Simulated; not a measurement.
MnAu: equation of state with LDA

The system is MnAu.

```
Au Mn
1.0
     3.18872    0.00000    0.00000
     0.00000    3.18872    0.00000
     0.00000    0.00000    3.30986
Au Mn
1 1
Direct
  0.00000 0.00000 0.00000
  0.50000 0.50000 0.50000
```

The cell comes from a database or a generator and needn't be the stable form of this composition.

```
Program             : unnamed code
Task                : equation of state
Functional          : LDA
Potentials or basis : all-electron LAPW, scalar-relativistic
Basis error allowed : 0.001 eV/atom
k mesh              : 8 × 8 × 8
Occupations         : fermi-dirac, width 0.05 eV
Spin                : collinear spin, ferromagnetic start
Starting moments    : [0.0, 4.0] μB
```

| Item | Value |
| --- | --- |
| Equilibrium volume | 14.95 Å³/atom (rough: see the caveat) |
| Bulk modulus at fixed shape and positions | 155 GPa (rough) |

Energy against volume, from the lowest point:
| volume (Å³/atom) | energy (meV/atom) |
| --- | --- |
| 15.818 | 0.00 |
| 16.154 | 17.92 |
| 16.491 | 40.31 |
| 16.827 | 66.36 |
| 17.164 | 95.42 |
| 17.500 | 127.14 |
| 17.837 | 161.30 |

All runs of the series together: 2.4 min on 2 threads of Intel(R) Xeon(R) 6975P-C (Granite Rapids), on a shared host.

Caveat: the minimum lies near or beyond the end of the volumes run; the cell was scaled at fixed shape and fractional positions, which overstates the stiffness of a crystal with free parameters, most of all of layers and chains. The run has no spin-orbit coupling, so splittings on Au are missing.
